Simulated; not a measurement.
This input for TaSb₂ was spoiled on purpose:

```yaml
crystal:
  lattice:
    - [5.1747506144, -1.846669092, 0.0072719529]
    - [5.1747506144, 1.846669092, 0.0072719529]
    - [-4.2661465288, 0.0, 7.2174810496]
  atoms:
    - { symbol: Sb, position: [0.1483157505, 0.1483157505, 0.534782406] }
    - { symbol: Sb, position: [0.8516842495, 0.8516842495, 0.465217594] }
    - { symbol: Sb, position: [0.4049736697, 0.4049736697, 0.1124003452] }
    - { symbol: Sb, position: [0.5950263303, 0.5950263303, 0.8875996548] }
    - { symbol: Ta, position: [0.8496812762, 0.8496812762, 0.8117452771] }
    - { symbol: Ta, position: [0.1503187238, 0.1503187238, 0.1882547229] }
basis:
  ecutwfc: 420
  ecutrho_ratio: 4
kpoints:
  mp_grid: { grid: [8, 8, 4], kspacing: 0.3 }
hamiltonian:
  xc: pbe
scf:
  occupations: { method: gaussian, width: 0.05 }
  max_iter: 80
output:
  forces: true
  stress: true
```

Launched as:
```sh
dft run input.yaml --threads 4 --pin off --max-ram 7168MiB --backend cpu --events-out ev --progress --plain --runs-dir out
```

Task: What is wrong with it?

Result: Both a mesh and a spacing. Against the sound input: kpoints.mp_grid.kspacing: 0.3 (the cap on iterations is only a precaution).

What the program printed:

```
Error: invalid value for `kpoints.mp_grid.kspacing`: mutually exclusive with `grid` — set one or the other
```

The input was refused before any iteration. It ran for 0.04 s on 4 threads of Arm Neoverse V2 (shared host), peak memory 0.08 GiB. The run before the change (PBE, 420 eV, 8×8×4 mesh) gave:

```tsv
run	P (GPa)	gap on the mesh (eV)	cell moment (μB)	largest force component (eV/Å)
sound	0.0	metal	–	0.005
```

The chain of runs began from a structure of the Materials Project database, expanded in volume; all values here are this work's own. Such entries can be computed or ordered models and not known phases.
